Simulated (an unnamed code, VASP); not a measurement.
# Cross-check of Al36N36O (start site: O_i (void)) between VASP and the unnamed code, part 2 of 2

Aim: how closely do two programs agree when they are given the same cell, functional and k mesh? Of the first pair: The structure shown is the start of the unnamed-code relaxation below; VASP solves that cell, so the two are compared at the walk's first step.

VASP 6.6.1 and the unnamed code.

So far: The starting structure; the unnamed code: relaxation, r2SCAN.

### 3. VASP: single point, r2SCAN, start cell, pair 1

Level of this step: r2SCAN, spin-polarised from a ferromagnetic start; plane waves and PAW (Al, N, O) (VASP).

The same cell, functional and mesh now go to VASP, with its own data sets.

Lines of VASP's logs that name or quote its potential files are left out.

INCAR reads:

```
SYSTEM = Al36N36O
PREC = Accurate
ENCUT = 580
EDIFF = 1E-06
NELM = 200
ISMEAR = 0
SIGMA = 0.01
LREAL = Auto
ALGO = Normal
METAGGA = R2SCAN
LASPH = .TRUE.
NELECT = 295
NBANDS = 200
ISPIN = 2
MAGMOM = -0 -0 0 -0 0 -0 0 -0 -0 0 0 0 -0 0 0 0 -0 -0 -0 0 -0 0 -0 -0 0 -0 0 -0 0 -0 0 -0 -0 -0 -0 0 0.01 0.01 0 0 -0 0 0 0 0 -0 0 0 0 -0 0 0.01 0.08 0.06 -0 -0 0.03 -0 -0 0 -0 0 0.01 0 -0 0.03 0 -0 0.05 0.11 -0 -0 0.45
LORBIT = 11
LWAVE = .FALSE.
LCHARG = .FALSE.
ISIF = 2
ISYM = 0
NUPDOWN = 1
GGA_COMPAT = .FALSE.
LMIXTAU = .TRUE.
NCORE = 2
```

POSCAR reads:

```
Al36N36O
1.0
    9.3195655359      0.0000000860      0.0000000000
   -4.6597828424      8.0709804634      0.0000000000
    0.0000000000      0.0000000000      9.9564777190
Al N O
36 36 1
Direct
    0.2215023656      0.1055295555      0.2486069943
    0.1132557940      0.2257055383      0.4954659810
    0.2202406206      0.1050411390      0.7494133177
    0.1137968304      0.2283584998      0.0001911601
    0.2168678914      0.4421228620      0.2521056212
    0.1085081104      0.5590903127      0.4990783026
    0.2264017778      0.4478640479      0.7530931331
    0.1052636747      0.5541819871      0.0004048903
    0.2211585499      0.7759648297      0.2544014130
    0.1114271658      0.8940435457      0.5014125618
    0.2271509641      0.7787771274      0.7468859179
    0.1062786778      0.8880036352      0.9968052237
    0.5576423522      0.1072020873      0.2505337802
    0.4410703793      0.2188866607      0.4956828247
    0.5542796895      0.1073309440      0.7456649037
    0.4424311175      0.2199430379      0.0041991036
    0.5538103375      0.4483566735      0.2478245891
    0.4434340011      0.5602160707      0.4985207761
    0.5578769364      0.4464752416      0.7541858890
    0.4388329215      0.5537614646      0.0015070873
    0.5548684016      0.7806394751      0.2456132650
    0.4474406808      0.8947547320      0.4979876559
    0.5551482331      0.7804791476      0.7453926187
    0.4413075017      0.8873958987      0.0039315391
    0.8928447452      0.1160459906      0.2522988622
    0.7740244045      0.2172998611      0.5024005618
    0.8865806662      0.1149207247      0.7492404654
    0.7815744343      0.2283203312      0.9990606398
    0.8922634064      0.4416403855      0.2493508317
    0.7828913646      0.5611221528      0.4992863079
    0.8889627462      0.4391564246      0.7502117928
    0.7815206250      0.5551863188      0.9961935616
    0.8868690205      0.7745053965      0.2538506158
    0.7764112962      0.8848030256      0.5033229764
    0.8838747013      0.7762053139      0.7467851794
    0.7837041408      0.8932888594      0.0001772997
    0.2189398239      0.1052712226      0.4420394565
    0.1089471466      0.2166725590      0.1882411685
    0.2268073456      0.1132136281      0.9437707054
    0.1107257552      0.2199336250      0.6950105444
    0.2225498134      0.4463413085      0.4451435663
    0.1118596188      0.5515347250      0.1875829036
    0.2213437003      0.4466457325      0.9360852566
    0.1106730500      0.5520484173      0.6943505721
    0.2186261882      0.7750245475      0.4443885805
    0.1120645115      0.8935906887      0.1933952000
    0.2163315937      0.7759590064      0.9392557553
    0.1109434971      0.8912754805      0.6859425786
    0.5526276497      0.1139723924      0.4386108344
    0.4463753309      0.2185067811      0.1922883829
    0.5567715922      0.1147680826      0.9444111929
    0.4412298434      0.2173979940      0.6873385542
    0.5498448244      0.4423517030      0.4385874325
    0.4488127892      0.5552207668      0.1930667706
    0.5605982538      0.4481026770      0.9431143488
    0.4443680803      0.5537074439      0.6856712979
    0.5569224871      0.7835935152      0.4413540736
    0.4460733109      0.8859130553      0.1870985958
    0.5615114158      0.7813330710      0.9391265931
    0.4415231690      0.8869280498      0.6948019365
    0.8949866442      0.1132213028      0.4402836147
    0.7771919969      0.2209497274      0.1854837677
    0.8858398759      0.1071465763      0.9441257506
    0.7737175382      0.2206086288      0.6941711914
    0.8941838445      0.4457997315      0.4380890635
    0.7816336111      0.5555266740      0.1938759925
    0.8894838199      0.4470840860      0.9448905793
    0.7757230593      0.5592616602      0.6887208703
    0.8900259199      0.7746862914      0.4439525829
    0.7810940542      0.8915967478      0.1862719982
    0.8948754588      0.7803360387      0.9391721916
    0.7732945823      0.8880612419      0.6871951300
    0.6711754634      0.6652485366      0.3447912100
```

KPOINTS reads:

```
Points of the shifted mesh
1
Reciprocal
 0.2500000000  0.2500000000  0.2500000000 1
```

Potentials, in the order of the species: Al, N and O (PBE family, release 64).

Launch:

```
$ mpirun -np 8 vasp_std
```

Numbers of over 12 decimals in the logs are rounded to 6 here.

The program printed:

```text
[banner, memory and clock lines left out]
running    8 mpi-ranks, on    1 nodes
[...]
|                                                                             |
|               ----> ADVICE to this user running VASP <----                  |
|                                                                             |
|     You enforced a specific xc type in the INCAR file but a different       |
|     [... a line on the potential file left out ...]
|     I HOPE YOU KNOW WHAT YOU ARE DOING!                                     |
|                                                                             |

 LDA part: xc-table for (None), standard interpolation
 POSCAR, INCAR and KPOINTS ok, starting setup
[...]
entering main loop
       N       E                     dE             d eps       ncg     rms          rms(c)
DAV:   1     0.122019590065E+04    0.12202E+04   -0.15218E+05   800   0.151E+03
DAV:   2    -0.690597345488E+03   -0.19108E+04   -0.18283E+04   976   0.304E+02
DAV:   3    -0.842307807866E+03   -0.15171E+03   -0.15037E+03   960   0.933E+01
DAV:   4    -0.844796897277E+03   -0.24891E+01   -0.24807E+01   960   0.124E+01
DAV:   5    -0.844843539322E+03   -0.46642E-01   -0.46591E-01   976   0.159E+00BRMIX: very serious problems
 the old and the new charge density differ
 old charge density:   294.00000 new  295.00000
    0.541E+01
DAV:   6    -0.711350310459E+03    0.13349E+03   -0.30235E+02   928   0.336E+01    0.241E+01
DAV:   7    -0.684140310803E+03    0.27210E+02   -0.15526E+01   936   0.108E+01    0.136E+01
DAV:   8    -0.711409504523E+03   -0.27269E+02   -0.10122E+01   832   0.101E+01    0.783E+00
DAV:   9    -0.676054697506E+03    0.35355E+02   -0.90809E+00   832   0.847E+00    0.221E+00
[...]
DAV:  22    -0.683733195760E+03   -0.55150E-05   -0.28965E-05   928   0.130E-02    0.104E-02
DAV:  23    -0.683733200899E+03   -0.51390E-05   -0.47079E-06   672   0.521E-03    0.853E-03
DAV:  24    -0.683733200453E+03    0.44601E-06   -0.93352E-06   808   0.637E-03
   1 F= -.68373320E+03 E0= -.68373320E+03  d E =-.504086E-17  mag=     1.0000
```

OUTCAR, selected parts (step 3):

```text
  FREE ENERGIE OF THE ION-ELECTRON SYSTEM (eV)
  ---------------------------------------------------
  free  energy   TOTEN  =      -683.7332004528 eV

  energy  without entropy=     -683.7332004528  energy(sigma->0) =     -683.73320045

 magnetization (x)
# of ion       s       p       d       tot
------------------------------------------
    1       -0.000  -0.000   0.000  -0.000
    2       -0.000  -0.000   0.000  -0.000
    3       -0.000  -0.000   0.000  -0.000
    4       -0.000  -0.000   0.000  -0.000
    5       -0.000   0.000   0.000  -0.000
    6       -0.000  -0.000   0.000  -0.000
    7        0.000   0.000   0.000   0.000
    8        0.000  -0.000   0.000   0.000
    9       -0.000  -0.000   0.000  -0.000
   10       -0.000   0.003   0.000   0.002
   11       -0.000   0.000   0.000  -0.000
   12       -0.000  -0.000   0.000  -0.000
   13       -0.000   0.000   0.000  -0.000
[...]
--------------------------------------------------
tot          0.042   0.800   0.000   0.842
```

The cell is charged against a uniform background.

The run ends at a pressure of 5.48 GPa, with forces up to 6.2 eV/Å.

### 4. Comparison

Known differences besides the potentials themselves: VASP starts from the moments at which the unnamed code ended; VASP keeps PBE cores, the unnamed code makes them for the functional; fixed occupations in the unnamed code, narrow Gaussian smearing in VASP; the cutoff is 500 eV in the unnamed code and 580 eV in VASP (PREC = Accurate, projectors in real space). Total energies have different zeros and are not compared.

Forces on 7 of the 73 atoms, those with the largest forces and the largest differences (eV/Å; atoms numbered as in POSCAR):

| atom | unnamed code x, y, z | VASP x, y, z |
| --- | --- | --- |
| Al21 | 2.640, -1.343, 1.357 | 2.637, -1.335, 1.372 |
| N53 | 0.662, -2.767, 2.286 | 0.669, -2.795, 2.306 |
| N54 | -4.028, -0.802, -2.533 | -4.030, -0.792, -2.526 |
| N57 | -3.813, 2.233, 1.754 | -3.814, 2.226, 1.754 |
| N66 | 2.246, -1.594, -2.843 | 2.244, -1.596, -2.855 |
| N69 | 4.188, 3.475, 2.981 | 4.162, 3.465, 2.962 |
| O73 | -1.156, -0.637, -3.509 | -1.134, -0.595, -3.523 |

The forces differ by 8.1 meV/Å r.m.s., which is 0.7 % of the r.m.s. force of 1.131 eV/Å (both taken over all components). Moments aren't recorded for both runs of this pair, so they may hold unlike magnetic states. The cell carries a charge of -1 e against a uniform background, so its pressure also hangs on how the neutralising background is counted, and in a defect's cell a gap may be the spacing between its levels.

### 5. The unnamed code: relaxation, r2SCAN

This run makes the geometry at which the two programs are then compared.

The structure compared here is the end of the unnamed-code relaxation.

This is the run of step 2 again, met here at its other cell.

### 6. VASP: single point, r2SCAN, relaxed atoms in a fixed cell, pair 2

The same cell, functional and mesh now go to VASP, with its own data sets.

INCAR is that of step 3.

POSCAR reads:

```
Al36N36O
1.0
    9.3195655372      0.0000000854      0.0000000000
   -4.6597828426      8.0709804647      0.0000000000
    0.0000000000      0.0000000000      9.9564777200
Al N O
36 36 1
Direct
    0.2227823857      0.1112448994      0.2505176371
    0.1113585774      0.2217436089      0.4993671007
    0.2225789276      0.1115753789      0.7531633122
    0.1104903186      0.2223023297      0.0005246867
    0.2197426083      0.4428419438      0.2492375806
    0.1116762270      0.5566837939      0.4991762868
    0.2208884217      0.4437610134      0.7485248824
    0.1106337512      0.5543848833      0.0007353832
    0.2222832874      0.7779011558      0.2506640764
    0.1164204386      0.8919091035      0.5039786468
    0.2221668950      0.7777909783      0.7535021740
    0.1093945542      0.8879745050      0.0029202518
    0.5553581261      0.1113770204      0.2505919581
    0.4428942220      0.2192794453      0.5029347079
    0.5556833167      0.1116585993      0.7532580657
    0.4455459423      0.2243247431      0.0031127126
    0.5621033370      0.4565767132      0.2510109539
    0.4449926327      0.5569376591      0.5015815294
    0.5553416018      0.4439007996      0.7487047104
    0.4416791249      0.5542964880      0.9949477526
    0.5581169011      0.7724035451      0.2540538690
    0.4418043820      0.8921600877      0.5043051699
    0.5547765184      0.7785160530      0.7482203740
    0.4452752390      0.8880581668      0.0029287469
    0.8895847388      0.1122820814      0.2497364790
    0.7769409811      0.2216808368      0.4992858848
    0.8892823812      0.1118175579      0.7486083572
    0.7786652333      0.2222852650      0.0006352842
    0.8900760216      0.4427216310      0.2489945264
    0.7784947762      0.5564633551      0.5017616817
    0.8897398229      0.4436277308      0.7484826467
    0.7795628705      0.5539997144      0.9950446517
    0.8801649944      0.7715717038      0.2530921194
    0.7766325837      0.8871795474      0.5010898335
    0.8902574128      0.7783697900      0.7482938402
    0.7783130859      0.8899236768      0.9945909220
    0.2229126297      0.1117285659      0.4416510153
    0.1105161353      0.2214330245      0.1910195135
    0.2221847747      0.1114814416      0.9432272153
    0.1115949403      0.2214377070      0.6896597354
    0.2219849482      0.4445613681      0.4406981813
    0.1113092978      0.5548911077      0.1912445719
    0.2187480835      0.4426585491      0.9370446224
    0.1119715967      0.5566156196      0.6895248166
    0.2223483800      0.7788834964      0.4417140191
    0.1091781972      0.8876271982      0.1930213847
    0.2218141109      0.7774524623      0.9434847826
    0.1145074125      0.8905864926      0.6941339043
    0.5548745873      0.1118781198      0.4416602875
    0.4463748930      0.2253900806      0.1930852238
    0.5556308630      0.1115711252      0.9433237140
    0.4436248777      0.2202050036      0.6933580511
    0.5519147129      0.4378144611      0.4505453746
    0.4289006719      0.5477507050      0.1793412983
    0.5553207222      0.4442916916      0.9382151882
    0.4435634691      0.5549854986      0.6920517562
    0.5495028943      0.7833927226      0.4521385614
    0.4456840240      0.8878402935      0.1931006320
    0.5547109321      0.7780883816      0.9378200524
    0.4430708309      0.8906847844      0.6944237217
    0.8883786480      0.1105789220      0.4407601215
    0.7782482080      0.2212216326      0.1911518190
    0.8898590909      0.1132889784      0.9374869428
    0.7769795559      0.2213241241      0.6896177655
    0.8888049027      0.4444688848      0.4406295686
    0.7864872723      0.5475120018      0.1791598470
    0.8904101062      0.4425361429      0.9368581633
    0.7786942766      0.5548292028      0.6921299396
    0.8991526803      0.7829921739      0.4519743337
    0.7848009780      0.9019029041      0.1796820023
    0.8894725972      0.7779330852      0.9378942264
    0.7782311134      0.8893057863      0.6918748698
    0.6677470255      0.6687839541      0.3105019449
```

KPOINTS is that of step 3.

Launch:

```
$ mpirun -np 8 vasp_std
```

The program printed:

```text
[banner, memory and clock lines left out]
running    8 mpi-ranks, on    1 nodes
[...]
[... a notice as in an earlier step ...]

 LDA part: xc-table for (None), standard interpolation
 POSCAR, INCAR and KPOINTS ok, starting setup
[...]
entering main loop
       N       E                     dE             d eps       ncg     rms          rms(c)
DAV:   1     0.121677082178E+04    0.12168E+04   -0.15223E+05   800   0.151E+03
DAV:   2    -0.699482182871E+03   -0.19163E+04   -0.18443E+04  1000   0.305E+02
DAV:   3    -0.845764157105E+03   -0.14628E+03   -0.14497E+03   968   0.911E+01
DAV:   4    -0.848036383574E+03   -0.22722E+01   -0.22650E+01   960   0.120E+01
DAV:   5    -0.848078525372E+03   -0.42142E-01   -0.42095E-01   984   0.153E+00BRMIX: very serious problems
 the old and the new charge density differ
 old charge density:   294.00000 new  295.00000
    0.538E+01
DAV:   6    -0.716212767637E+03    0.13187E+03   -0.29813E+02   928   0.331E+01    0.238E+01
DAV:   7    -0.688872217481E+03    0.27341E+02   -0.14101E+01   936   0.104E+01    0.136E+01
DAV:   8    -0.716158629258E+03   -0.27286E+02   -0.10772E+01   832   0.102E+01    0.794E+00
DAV:   9    -0.681312240184E+03    0.34846E+02   -0.95668E+00   832   0.827E+00    0.219E+00
[...]
DAV:  21    -0.688498876819E+03   -0.25555E-05   -0.47973E-06   864   0.627E-03    0.553E-03
DAV:  22    -0.688498875511E+03    0.13084E-05   -0.12060E-06   496   0.265E-03    0.317E-03
DAV:  23    -0.688498875843E+03   -0.33268E-06   -0.11289E-06   520   0.274E-03
   1 F= -.68849888E+03 E0= -.68849888E+03  d E =-.727435E-41  mag=     1.0000
```

OUTCAR, selected parts (step 6):

```text
  FREE ENERGIE OF THE ION-ELECTRON SYSTEM (eV)
  ---------------------------------------------------
  free  energy   TOTEN  =      -688.4988758433 eV

  energy  without entropy=     -688.4988758433  energy(sigma->0) =     -688.49887584

 magnetization (x)
# of ion       s       p       d       tot
------------------------------------------
    1       -0.000  -0.000   0.000  -0.000
    2       -0.000  -0.000   0.000  -0.000
    3       -0.000   0.000   0.000   0.000
    4       -0.000  -0.000   0.000  -0.000
    5       -0.000   0.001   0.000   0.001
    6       -0.000  -0.000   0.000  -0.000
    7        0.000   0.000   0.000   0.000
    8       -0.000  -0.000   0.000  -0.000
    9       -0.000  -0.000   0.000  -0.000
   10        0.000   0.003   0.000   0.004
   11       -0.000   0.000   0.000   0.000
   12        0.000   0.000   0.000   0.000
   13       -0.000  -0.000   0.000  -0.000
[...]
--------------------------------------------------
tot          0.021   0.823   0.000   0.844
```

The run ends at a pressure of 4.48 GPa, with forces up to 0.032 eV/Å.

### 7. Differences

What differs besides the data sets and the points named for the pairs above, as far as they apply: site moments are counted in spheres of each program's own size. Total energies have different zeros and are not compared.

Compared:

| quantity | unnamed code | VASP | difference |
| --- | --- | --- | --- |
| total moment, fixed by the input (μB) | 1.00 | 1.00 | 0.00 |
| moment on O73 (μB) | 0.45 | 0.45 | 0.00 |
| moment on N70 (μB) | 0.11 | 0.11 | 0.00 |
| moment on N53 (μB) | 0.07 | 0.07 | 0.00 |
| moment on N54 (μB) | 0.06 | 0.05 | 0.00 |

The largest component of a force difference here is 22 meV/Å. The cell carries a charge of -1 e against a uniform background, so its pressure also hangs on how the neutralising background is counted, and in a defect's cell a gap may be the spacing between its levels.

### 8. Summary of results

```json
{
 "r.m.s. force difference (single point, r2SCAN, start cell, pair 1)": "0.72 % of the r.m.s. force",
 "difference in moment on O73 (single point, r2SCAN, relaxed atoms in a fixed cell, pair 2)": "-0.0040 μB"
}
```

The r.m.s. force difference is 0.72 % of the r.m.s. force (single point, r2SCAN, start cell, pair 1), within the 3 % picked in this series as the mark of a large difference. Such differences can come from data sets, numerical settings and the points named under the comparisons, not from the functional's error against experiment.

[Lines on the potential files, build, host, timing and source positions are cut from VASP's logs without a mark.]

[Logs are printed without paths, hosts, clocks, repeated set-up lines and the standing remarks that a program may print on its own settings, such as how far it seeks lower states.]

[Hosts, paths, dates, database ids (printed as entryN), source tags and the programs' standing remarks are cut or masked in the printed files.]

[VASP runs that did not converge can be left out without a line of their own.]
